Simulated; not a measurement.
# AlN: levels at named points, part 3 of 3

Aim: the gap, band edges and levels at named points of AlN.

unnamed code; DFT PBEsol, scalar-relativistic, plane waves, PAW. Earlier steps stand in the parts before. Steps at another level of theory say so in their titles or inputs.

## (5) Levels with PBEsol on the hybrid's mesh

input.yaml

```yaml
crystal:
  lattice:
    - [3.1137832728, 2.9e-09, 0.0]
    - [-1.5568916389, 2.6966154147, 0.0]
    - [0.0, 0.0, 4.9835883024]
  atoms:
    - { symbol: Al, position: [0.3333333333, 0.6666666667, -0.0034913258] }
    - { symbol: Al, position: [0.6666666667, 0.3333333333, 0.4965086742] }
    - { symbol: "N", position: [0.3333333333, 0.6666666667, 0.3784913258] }
    - { symbol: "N", position: [0.6666666667, 0.3333333333, 0.8784913258] }
basis:
  ecutwfc: 420
kpoints:
  mp_grid: { grid: [6, 6, 4] }
  band_path:
    path:
      - [0.0, 0.0, 0.0]
      - [0.5, 0.0, 0.0]
      - [0.3333333333, 0.3333333333, 0.0]
      - [0.0, 0.0, 0.5]
      - [0.5, 0.0, 0.5]
      - [0.3333333333, 0.3333333333, 0.5]
    npoints: 1
hamiltonian:
  xc: pbesol
scf:
  occupations: { method: gaussian, width: 0.02 }
  n_extra_bands: 5
output:
  forces: true
  stress: true
  eigenvalues: true
```

On the command line:

```bash
$ dft run input.yaml --threads 2 --pin off --max-ram 5120MiB --backend cpu --events-out ev --progress --plain --runs-dir out
```

The program printed:

```text
Warning: RAYON_NUM_THREADS=2 ignored (pool sized by the plan → 2); use --threads N
scf.n_extra_bands = 5 over 8 filled bands (N_el = 16.0): the run solves 13 bands
Engine: dft, x86_64-unknown-linux-gnu
Pseudopotentials: kind: paw
Pseudopotential: Al, paw, valence charge 3, recommended cutoff 420 eV (normal), Al.paw
Pseudopotential: N, paw, valence charge 5, recommended cutoff 420 eV (normal), N.paw
Functional definition: PBEsol
  exchange = pbesol_x
  correlation = pbesol_c
Crystal: 4 atoms, lattice volume = 41.846 Å³
Basis set: ecut = 420 eV, 809 PW (Γ), exchange–correlation on 48×48×72 points (8 copies of the dense FFT grid, shifted against one another)
Bands: 13, of which v1, the nominal top of the filled ones, is band 8 counted from 1 (7 counted from 0)
Symmetry: 12 space group operations
Space group: P63mc (ITA 186), of the structure as read, at distance tolerance 3.5e-5 Å
k-points: 21 of 144 (time reversal used)
Non-local potential: Al, projectors of the file, l = 0: 2, l = 1: 2, l = 2: 1
Non-local potential: N, projectors of the file, l = 0: 2, l = 1: 2, l = 2: 1
PAW form: soft (Blöchl's): semilocal exchange-correlation on the pseudo side does not see the compensation charge
PAW frozen core: Al, regenerated for the run's functional, and the local potential with it (the file was generated under x = pbe(κ = 0.804, μ = 0.2195149727645171), c = pbe(β = 0.06672455060314922))
PAW frozen core: N, regenerated for the run's functional, and the local potential with it (the file was generated under x = pbe(κ = 0.804, μ = 0.2195149727645171), c = pbe(β = 0.06672455060314922))
PAW one-centre angular grid: Al, 110 points (default); XC on 64 Gauss nodes
PAW one-centre angular grid: N, 110 points (default); XC on 64 Gauss nodes
Initial density: superposition of atomic densities (neutral atoms: chi_scale 0, normalization atom), corrected by the library's trained network
Initial wavefunctions: pseudopotential atomic-orbital guess
Functional: x = pbesol(κ = 0.804, μ = 0.12345679012345678), c = pbesol(β = 0.046)
SCF iter   1: F=—  HF=-1811.928961 eV  |F-HF|=—  |Δ(HF+E_count)|=         —  Δρ=1.03e-2  dr2=4.73e-2  ethr=1.77e-3  ⟨swp⟩=6.2  Hψ=1799  notcnv=0
preconditioner: auto → none  [insulator: Δε(μ)=4.015 eV  Ē_g=13.620 eV  σ=0.020 eV  W_gap=1.00  n_scr=2 (ndim 8)  ℏωp=23.0 eV  f_vac=0.000  D(μ)=0.00/eV (n_scr^D=0)  ε∞_Penn≈3.8]
SCF iter   2: F=—  HF=-1811.915688 eV  |F-HF|=—  |Δ(HF+E_count)|=   1.33e-2  Δρ=1.70e-3  dr2=1.47e-3  ethr=2.96e-4  ⟨swp⟩=2.9  Hψ=615  notcnv=0  defer=16
SCF iter   3: F=—  HF=-1811.915337 eV  |F-HF|=—  |Δ(HF+E_count)|=   3.51e-4  Δρ=4.59e-4  dr2=4.62e-5  ethr=9.20e-6  ⟨swp⟩=2.6  Hψ=404  notcnv=0  defer=21
SCF iter   4: F=—  HF=-1811.915216 eV  |F-HF|=—  |Δ(HF+E_count)|=   1.20e-4  Δρ=1.62e-5  dr2=4.48e-8  ethr=6.25e-10  ⟨swp⟩=7.2  Hψ=1657  notcnv=0
iter 5 did not close the SCF: its close was put off for the readings that it lacked (scf_convergence_deferred on its scf_iter line)
SCF iter   5: F=-1811.915216 eV  HF=-1811.915216 eV  |F-HF|=3.02e-10  |Δ(HF+E_count)|=   1.46e-8  Δρ=2.19e-6  dr2=8.35e-10  ethr=2.80e-10  ⟨swp⟩=2.1  Hψ=374  notcnv=0
SCF iter   6: F=-1811.915216 eV  HF=-1811.915216 eV  |F-HF|=3.48e-11  |Δ(HF+E_count)|=  4.93e-10  Δρ=4.42e-7  dr2=5.41e-11  ethr=5.22e-12  ⟨swp⟩=1.1  Hψ=746  notcnv=0
SCF 1 converged in 6 iterations: F = -1811.915216 eV  dr2 = 5.41e-11
NSCF: frozen V_eff on 6 k-points
SCF converged after 6 iterations
Free energy (F): -1811.915216 eV
Harris-Foulkes:  -1811.915216 eV  (|F-HF|=3.48e-11)
Internal energy: -1811.915216 eV  (E = F + TS)
E sigma→0 (E₀):  -1811.915216 eV
Fermi energy:    9.088725 eV
--- Per-component energies (eV) ---
  E_band       = 28.534375
  E_kinetic    = 317.509397
  E_local      = -446.188955  (includes V_loc(G=0)·N_el)
  E_nonlocal   = 111.263469
  E_hartree    = 153.734173
  E_xc         = -201.379278
  E_vxc        = -214.927430  (∫ρ·V_xc dr)
  E_paw        = -1155.480299  (= ΣΔE_a)
  E_vpaw       = -46.590631  (= ΣTr[D̂ρ^β])
  E_aug_tail   = 0.000188  (compensation charges beyond the density's cutoff)
  E_ewald      = -591.468387
  E_core_change = 0.094476  (= ΣΔE_core)
  E_smearing   = -0.000000  (= −TS)
  E_closure    = -0.000000  (closes the sum)
  Σ components = -1811.915216   (vs F -1811.915216, Δ=0.00e0)
--- Forces (eV/Å), atoms counted from 1 ---
  atom   1  Al    -0.00000000    -0.00000000    -0.00108514
  atom   2  Al     0.00000000     0.00000000    -0.00108514
  atom   3  N      0.00000000     0.00000000     0.00108494
  atom   4  N     -0.00000000    -0.00000000     0.00108494
  max |Σ_I F_I| component: 3.93e-7 eV/Å
--- Stress (GPa, compression-positive) ---
       -0.002721      -0.000000      -0.000000
        0.000000      -0.002721       0.000000
        0.000000       0.000000      -0.021532
  P = ⅓ Tr σ = -0.0090 GPa (-0.090 kbar)
--- Band table (eV; the first three rows and the last of 21) ---
  k-point 0: bands = ["-8.1114", "-5.9361", "0.9964", "6.1635", "6.1635", "6.8178", "6.8178", "7.0416", "11.1359", "13.5809", "17.5268", "18.0550", "18.0550"]
  k-point 1: bands = ["-7.8726", "-6.3774", "1.8037", "5.8210", "6.2545", "6.2545", "6.7171", "6.7171", "12.1030", "13.7010", "17.1915", "18.0244", "18.0244"]
  k-point 2: bands = ["-7.2153", "-7.2153", "3.6823", "3.6823", "6.4808", "6.4808", "6.4808", "6.4808", "13.3959", "13.3959", "17.2380", "17.2380", "18.3753"]
  k-point 20: bands = ["-5.5347", "-5.5347", "2.1661", "2.1661", "3.1287", "3.1287", "6.2405", "6.2405", "14.3202", "14.3202", "14.7376", "14.7376", "18.8728"]
```

Run time: 0.86 s. Hardware: 2 threads of Intel Xeon Platinum 8488C (Sapphire Rapids), shared host; peak memory 0.3 GiB.

Levels at named points, in eV from the top of the last band filled by count:

```csv
point,band 6,band 7,band 8,band 9,band 10,band 11
Γ,-0.22,-0.22,0.00,4.09,6.54,10.49
M,-2.11,-1.80,-0.70,5.67,5.67,8.06
K,-2.48,-2.41,-2.41,4.89,8.21,9.54
A,-0.56,-0.56,-0.56,6.35,6.35,10.20
L,-1.49,-1.38,-1.38,5.17,5.17,9.12
H,-3.91,-0.80,-0.80,7.28,7.28,7.70
```

## (6) Levels with HSE06

Changes to input.yaml since step 5:

```diff
@@ -24,9 +24,7 @@
 hamiltonian:
-  xc: pbesol
+  xc: hse06
 scf:
-  occupations: { method: gaussian, width: 0.02 }
+  occupations: { method: fixed }
   n_extra_bands: 5
 output:
-  forces: true
-  stress: true
   eigenvalues: true
```

On the command line:

```bash
$ dft run input.yaml --threads 2 --pin off --max-ram 5120MiB --backend cpu --events-out ev --progress --plain --runs-dir out
```

The program printed:

```text
Warning: RAYON_NUM_THREADS=2 ignored (pool sized by the plan → 2); use --threads N
scf.n_extra_bands = 5 over 8 filled bands (N_el = 16.0): the run solves 13 bands
[... 4 set-up lines as earlier in the session ...]
Functional definition: HSE06
  parameter a = 0.25
  parameter omega = 0.11/bohr
  exchange = pbe_x - a*pbe_x_sr(omega) + a*exact_x_sr(omega)
  correlation = pbe_c
davidson cushion auto → on  (no smearing: the cushion is to keep the highest requested band from converging to the state above it; pin scf.eigensolver.cushion to override)
Crystal: 4 atoms, lattice volume = 41.846 Å³
Basis set: ecut = 420 eV, 809 PW (Γ)
Bands: 13, of which v1, the nominal top of the filled ones, is band 8 counted from 1 (7 counted from 0)
[... 2 set-up lines as earlier in the session ...]
k-points: 21 of 144 (time reversal used)
[... 9 set-up lines as earlier in the session ...]
Functional: x = pbe(κ = 0.804, μ = 0.2195149727645171), c = pbe(β = 0.06672455060314922), warm-up for x = pbe(κ = 0.804, μ = 0.2195149727645171) + 0.25 (exact − pbe) at short range (hse, ω = 0.20786987370883472 Å⁻¹), c = pbe(β = 0.06672455060314922); HSE06 as pw.x's `hse` composes it (authors' and Libxc's form: `xc: wpbeh`)
SCF iter   1: F=—  HF=-1848.488377 eV  |F-HF|=—  |Δ(HF+E_count)|=         —  Δρ=8.02e-4  dr2=1.08e-4  ethr=1.77e-3  ⟨swp⟩=2.0  Hψ=2125  notcnv=0
preconditioner: auto → none  [insulator: Δε(μ)=4.172 eV  Ē_g=13.803 eV  n_scr=2 (ndim 8)  ℏωp=23.0 eV  f_vac=0.000]
SCF iter   2: F=-1848.488686 eV  HF=-1848.488620 eV  |F-HF|=6.56e-5  |Δ(HF+E_count)|=   2.44e-4  Δρ=4.12e-4  dr2=2.90e-5  ethr=6.73e-7  ⟨swp⟩=5.1  Hψ=1087  notcnv=0  defer=5
SCF 1 stopped early in 2 iterations: F = -1848.488686 eV  dr2 = 2.90e-5
[... 2 set-up lines as earlier in the session ...]
Functional: x = pbe(κ = 0.804, μ = 0.2195149727645171) + 0.25 (exact − pbe) at short range (hse, ω = 0.20786987370883472 Å⁻¹), c = pbe(β = 0.06672455060314922); HSE06 as pw.x's `hse` composes it (authors' and Libxc's form: `xc: wpbeh`)
Exchange kernel: α = 0.2500, screened, ω = 0.2079 Å⁻¹, Wigner–Seitz truncation, v(0) = 1043.3641 eV·Å³, q-mesh 6×6×4, nearest image of the exchange supercell L = 18.68 Å, pair-density grid 15×15×24, without the augmentation charges, whose exchange is taken in its separable form by FFT convolution over the k-point mesh (sized by the pseudopotential files, 20×20×36 at the most), smooth part of the exact exchange by density-matrix convolution
Frozen-core exchange: fock
SCF iter   1: F=—  HF=-1849.420480 eV  |F-HF|=—  |Δ(HF+E_count)|=         —  Δρ=6.31e-3  dr2=7.71e-3  ethr=1.81e-6  ⟨swp⟩=8.0  Hψ=1634  notcnv=0
preconditioner: auto → none  [insulator: Δε(μ)=5.483 eV  Ē_g=15.836 eV  n_scr=2 (ndim 8)  ℏωp=23.0 eV  f_vac=0.000]
SCF iter   2: F=—  HF=-1849.417587 eV  |F-HF|=—  |Δ(HF+E_count)|=   2.89e-3  Δρ=2.81e-3  dr2=2.16e-3  ethr=1.81e-6  ⟨swp⟩=3.8  Hψ=924  notcnv=0
iter 3 solved again at ethr=6.07e-8 eV; its pass at ethr=1.81e-6 eV (dr2=9.71e-6 eV) is discarded
SCF iter   3: F=—  HF=-1849.416885 eV  |F-HF|=—  |Δ(HF+E_count)|=   7.01e-4  Δρ=1.71e-4  dr2=5.00e-4  ethr=6.07e-8  ⟨swp⟩=2.9  Hψ=1561  notcnv=0  defer=1
SCF iter   4: F=—  HF=-1849.421968 eV  |F-HF|=—  |Δ(HF+E_count)|=   5.08e-3  Δρ=5.15e-4  dr2=9.60e-5  ethr=6.07e-8  ⟨swp⟩=5.8  Hψ=1299  notcnv=0  defer=6
SCF iter   5: F=—  HF=-1849.421946 eV  |F-HF|=—  |Δ(HF+E_count)|=   2.18e-5  Δρ=3.56e-5  dr2=7.05e-6  ethr=6.07e-8  ⟨swp⟩=3.1  Hψ=905  notcnv=0
SCF iter   6: F=-1849.422000 eV  HF=-1849.422002 eV  |F-HF|=1.86e-6  |Δ(HF+E_count)|=   5.57e-5  Δρ=7.38e-5  dr2=2.98e-6  ethr=1.48e-9  ⟨swp⟩=5.6  Hψ=1242  notcnv=0  defer=7
SCF 2 stopped early in 6 iterations: F = -1849.422000 eV  dr2 = 2.98e-6
hybrid outer 1: dexx = +5.570e-3 eV, tail = 1.24e-5 eV
Exchange kernel: α = 0.2500, screened, ω = 0.2079 Å⁻¹, Wigner–Seitz truncation, v(0) = 1043.3641 eV·Å³, q-mesh 6×6×4, nearest image of the exchange supercell L = 18.68 Å, pair-density grid 15×15×24, without the augmentation charges, whose exchange is taken in its separable form by FFT convolution over the k-point mesh (sized by the pseudopotential files, 20×20×36 at the most), smooth part of the exact exchange by density-matrix convolution
Frozen-core exchange: fock
SCF iter   1: F=—  HF=-1849.421992 eV  |F-HF|=—  |Δ(HF+E_count)|=         —  Δρ=2.39e-5  dr2=9.08e-8  ethr=3.88e-7  ⟨swp⟩=2.5  Hψ=643  notcnv=0
preconditioner: auto → none  [insulator: Δε(μ)=5.536 eV  Ē_g=15.847 eV  n_scr=2 (ndim 8)  ℏωp=23.0 eV  f_vac=0.000]
SCF iter   2: F=-1849.421993 eV  HF=-1849.421993 eV  |F-HF|=1.08e-8  |Δ(HF+E_count)|=   1.02e-7  Δρ=7.25e-6  dr2=2.86e-8  ethr=4.26e-10  ⟨swp⟩=4.9  Hψ=1139  notcnv=0  defer=2
SCF 3 converged in 2 iterations: F = -1849.421993 eV  dr2 = 2.86e-8
hybrid outer 2: dexx = +1.506e-7 eV, tail = 6.35e-8 eV, Δε = 2.15e-3 eV (about 2.03e-4 eV left of the loop's levels)
NSCF: frozen V_eff on 6 k-points
hybrid SCF converged: 2 outer / 8 inner (+2 warm-up), last move |dexx| = 1.51e-7 eV, tail = 6.35e-8 eV
Stability not checked: this state was not tested for a lower state beside it, because the functional holds exact exchange (a hybrid, or Hartree-Fock), whose exchange loop this test does not read (fock_operator; see scf.lower_state_search)
Free energy (F): -1849.421993 eV
Frozen-core exchange: fock
Harris-Foulkes:  -1849.421993 eV  (|F-HF|=1.08e-8)
Internal energy: -1849.421993 eV  (E = F + TS)
E sigma→0 (E₀):  -1849.421993 eV
Fermi energy:    6.226231 eV
--- Per-component energies (eV) ---
  E_band       = 7.641344
  E_kinetic    = 319.865426
  E_local      = -447.642378  (includes V_loc(G=0)·N_el)
  E_nonlocal   = 108.380416
  E_hartree    = 156.332095
  E_xc         = -165.201232
  E_vxc        = -173.880746  (∫ρ·V_xc dr)
  E_exx        = -35.851654  (= α·E_x^exact, valence–valence)
  E_paw        = -1193.702482  (= ΣΔE_a)
  E_vpaw       = -40.041659  (= ΣTr[D̂ρ^β])
  E_aug_tail   = 0.000193  (compensation charges beyond the density's cutoff)
  E_ewald      = -591.468387
  E_core_change = -0.133989  (= ΣΔE_core)
  E_smearing   = -0.000000  (= −TS)
  E_closure    = -0.000000  (closes the sum)
  Σ components = -1849.421993   (vs F -1849.421993, Δ=0.00e0)
--- Band table (eV; the first three rows and the last of 21) ---
  k-point 0: bands = ["-10.4299", "-8.1642", "-0.2406", "5.2658", "5.2658", "5.9808", "5.9808", "6.2262", "11.7622", "14.3432", "18.6623", "18.9728", "18.9728"]
  k-point 1: bands = ["-10.1780", "-8.6164", "0.6204", "4.9609", "5.3649", "5.3649", "5.8703", "5.8703", "12.7581", "14.4737", "18.2636", "18.9328", "18.9328"]
  k-point 2: bands = ["-9.4875", "-9.4875", "2.6507", "2.6507", "5.6119", "5.6119", "5.6119", "5.6119", "14.1533", "14.1533", "18.2206", "18.2206", "19.2976"]
  k-point 20: bands = ["-7.7475", "-7.7475", "1.0071", "1.0071", "2.0713", "2.0713", "5.3556", "5.3556", "15.1017", "15.1017", "15.5246", "15.5246", "20.0922"]
```

It took 18 s on 2 threads of Intel Xeon Platinum 8488C (Sapphire Rapids), shared host; peak memory 0.87 GiB.

Levels at named points, in eV from the top of the last band filled by count:

| point | band 6 | band 7 | band 8 | band 9 | band 10 | band 11 |
| --- | --- | --- | --- | --- | --- | --- |
| Γ | -0.25 | -0.25 | 0.00 | 5.54 | 8.12 | 12.44 |
| M | -2.29 | -1.88 | -0.77 | 7.14 | 7.16 | 9.70 |
| K | -2.67 | -2.57 | -2.57 | 6.34 | 9.90 | 11.30 |
| A | -0.61 | -0.61 | -0.61 | 7.93 | 7.93 | 11.99 |
| L | -1.61 | -1.48 | -1.48 | 6.64 | 6.64 | 10.76 |
| H | -4.15 | -0.87 | -0.87 | 8.88 | 8.88 | 9.30 |

## (7) The ladder

| level | k mesh | gap (eV) | least direct gap (eV) | top at | bottom at | CPU time (s) |
| --- | --- | --- | --- | --- | --- | --- |
| PBEsol on the hybrid's mesh | 6×6×4 | 4.09 | 4.09 | Γ | Γ | 1.4 |
| HSE06 | 6×6×4 | 5.54 | 5.54 | Γ | Γ | 32 |

Gaps are by band count over the mesh and the named points; a gap of 0 means that the bands overlap or touch.

## (8) What came out

The summary covers parts 1 to 3. Changes of volume or cell count from the first structure of part 1.

| quantity | value |
| --- | --- |
| relaxed cell | a = 3.114 Å, b = 3.114 Å, c = 4.984 Å, α = 90.00°, β = 90.00°, γ = 120.00° |
| space group (0.01 Å) | P6_3mc (No. 186) |
| volume | 10.46 Å³/atom |
| formation energy (elements from runs with the same settings, not shown) | -1.47 eV/atom |
| gap, HSE06 | 5.54 eV, direct |

In words: The volume hardly moved (+0.1 %). Measured lattice constant a of AlN: 3.11197 Å (a printed reference work, monograph). This calculation gives 3.114 Å (+0.1 %). Measured lattice constant c of AlN: 4.9808 Å (quoted in “Self-assembly of well-separated AlN nanowires directly on sputtered metallic TiN films”, 2019, arxiv:1910.07391). This calculation gives 4.984 Å (+0.1 %). That is the cell relaxed with PBEsol, without thermal expansion or zero-point motion. At HSE06 the gap is 5.54 eV, from Γ to Γ. Against the measured gap of AlN, 6.034 eV (an exciton energy, a little under the gap; 10 K; quoted in “Self-assembly of well-separated AlN nanowires directly on sputtered metallic TiN films”, 2019, arxiv:1910.07391), the calculated 5.54 eV is off by -0.50 eV. 2 values of this kind are on record (6.034 to 6.0343 eV); this one was drawn at random. That is HSE06, the nearest rung, at the geometry relaxed with PBEsol, without temperature or excitons.
